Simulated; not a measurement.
Relaxation: La₂MgCu₂

input.yaml:

```yaml
crystal:
  lattice:
    - [7.862405, 0.0, 0.0]
    - [0.0, 7.862405, 0.0]
    - [0.0, 0.0, 3.933833]
  atoms:
    - { symbol: Cu, position: [0.3805, 0.8805, 0.0] }
    - { symbol: Cu, position: [0.1195, 0.3805, 0.0] }
    - { symbol: Cu, position: [0.6195, 0.1195, 0.0] }
    - { symbol: Cu, position: [0.8805, 0.6195, 0.0] }
    - { symbol: La, position: [0.17368, 0.67368, 0.5] }
    - { symbol: La, position: [0.32632, 0.17368, 0.5] }
    - { symbol: La, position: [0.82632, 0.32632, 0.5] }
    - { symbol: La, position: [0.67368, 0.82632, 0.5] }
    - { symbol: Mg, position: [0.0, 0.0, 0.0] }
    - { symbol: Mg, position: [0.5, 0.5, 0.0] }
  symmetry: { tolerance: 0.0003 }
kpoints:
  mp_grid: { grid: [4, 4, 8], shift: [0, 0, 0] }
magnetization:
  spin_polarized: false
scf:
  occupations: { method: fermi_dirac }
  lower_state_search: "off"
hamiltonian:
  pseudopotentials: { kind: paw }
  xc: pbe
basis:
  ecutwfc: 420
  fft_grid_basis: typed
relax:
  max_steps: 40
  cell: { p_target: 0.0 }
  f_tol: 0.03
output:
  forces: true
  stress: true
  eigenvalues: true
  bader: true
  populations: true
  elf: true
  write_potential: true
  volumetric_format: npy
  dos:
    e_range: [-12, 8]
    de: 0.05
    projected: { site_lists: { Cu: [Cu], La: [La], Mg: [Mg] } }
  write_density: true
checkpoint:
  read: saved_state
```

Run with:

```bash
dft run input.yaml --threads 2 --pin off --max-ram 2560MiB --backend cpu --events-out ev --progress --plain --runs-dir out
```

Origin of the cell: a database entry, scaled a little.

The smearing width isn't typed, so it takes its default of 0.1 eV.

The saved state is a converged single point of the same cell.

Steps («new basis» is an SCF on plane waves selected anew at the same cell):

```json
{"step": "1", "ΔF (meV/atom)": "0.0", "max force component (eV/Å)": "0.015", "P (GPa)": "1.23", "volume (Å³)": "243.18", "SCF iterations": "8", "step was": "accepted"}
{"step": "2", "ΔF (meV/atom)": "-1.8", "max force component (eV/Å)": "0.008", "P (GPa)": "-0.39", "volume (Å³)": "250.92", "SCF iterations": "8", "step was": "accepted"}
{"step": "3", "ΔF (meV/atom)": "-2.1", "max force component (eV/Å)": "0.003", "P (GPa)": "-0.01", "volume (Å³)": "248.97", "SCF iterations": "6", "step was": "accepted"}
{"step": "4", "ΔF (meV/atom)": "-2.1", "max force component (eV/Å)": "0.003", "P (GPa)": "-0.01", "volume (Å³)": "248.97", "SCF iterations": "7", "step was": "new basis"}
```

Step 1, with forces in eV/Å:

```xyz
10
Lattice="7.862 0.000 0.000 0.000 7.862 0.000 0.000 0.000 3.934" Properties=species:S:1:pos:R:3:forces:R:3 pbc="T T T" step=1
Cu    2.992    6.923    0.000   -0.015   -0.015    0.000
Cu    0.940    2.992    0.000    0.015   -0.015    0.000
Cu    4.871    0.940    0.000    0.015    0.015    0.000
Cu    6.923    4.871    0.000   -0.015    0.015    0.000
La    1.366    5.297    1.967    0.011    0.011    0.000
La    2.566    1.366    1.967   -0.011    0.011    0.000
La    6.497    2.566    1.967   -0.011   -0.011    0.000
La    5.297    6.497    1.967    0.011   -0.011    0.000
Mg    0.000    0.000    0.000    0.000    0.000    0.000
Mg    3.931    3.931    0.000    0.000    0.000    0.000
```

Step 2, with forces in eV/Å:

```xyz
10
Lattice="7.934 0.000 0.000 0.000 7.934 0.000 0.000 0.000 3.986" Properties=species:S:1:pos:R:3:forces:R:3 pbc="T T T" step=2
Cu    3.022    6.989    0.000    0.000    0.000    0.000
Cu    0.945    3.022    0.000    0.000    0.000    0.000
Cu    4.912    0.945    0.000    0.000    0.000    0.000
Cu    6.989    4.912    0.000    0.000    0.000    0.000
La    1.380    5.347    1.993   -0.008   -0.008    0.000
La    2.587    1.380    1.993    0.008   -0.008    0.000
La    6.553    2.587    1.993    0.008    0.008    0.000
La    5.347    6.553    1.993   -0.008    0.008    0.000
Mg    0.000    0.000    0.000    0.000    0.000    0.000
Mg    3.967    3.967    0.000    0.000    0.000    0.000
```

Step 4, with forces in eV/Å:

```xyz
10
Lattice="7.918 0.000 0.000 0.000 7.918 0.000 0.000 0.000 3.971" Properties=species:S:1:pos:R:3:forces:R:3 pbc="T T T" step=4
Cu    3.015    6.974    0.000   -0.003   -0.003    0.000
Cu    0.944    3.015    0.000    0.003   -0.003    0.000
Cu    4.903    0.944    0.000    0.003    0.003    0.000
Cu    6.974    4.903    0.000   -0.003    0.003    0.000
La    1.376    5.335    1.986   -0.002   -0.002    0.000
La    2.583    1.376    1.986    0.002   -0.002    0.000
La    6.542    2.583    1.986    0.002    0.002    0.000
La    5.335    6.542    1.986   -0.002    0.002    0.000
Mg    0.000    0.000    0.000    0.000    0.000    0.000
Mg    3.959    3.959    0.000    0.000    0.000    0.000
```

| Item | Value |
| --- | --- |
| Free energy lowered by | 2.1 meV/atom |
| Volume change | 2.38 % |
| Final pressure | -0.01 GPa |
| Relaxation steps listed | 4 |

Caveats: no moments, though an odd count or open d shells may carry them; no spin-orbit coupling, though heavy elements are present; the relaxation held the start's symmetry, so the end may be a saddle point.

Time: 220 s of wall time on 2 CPU thread(s) of a shared host, from a saved density.
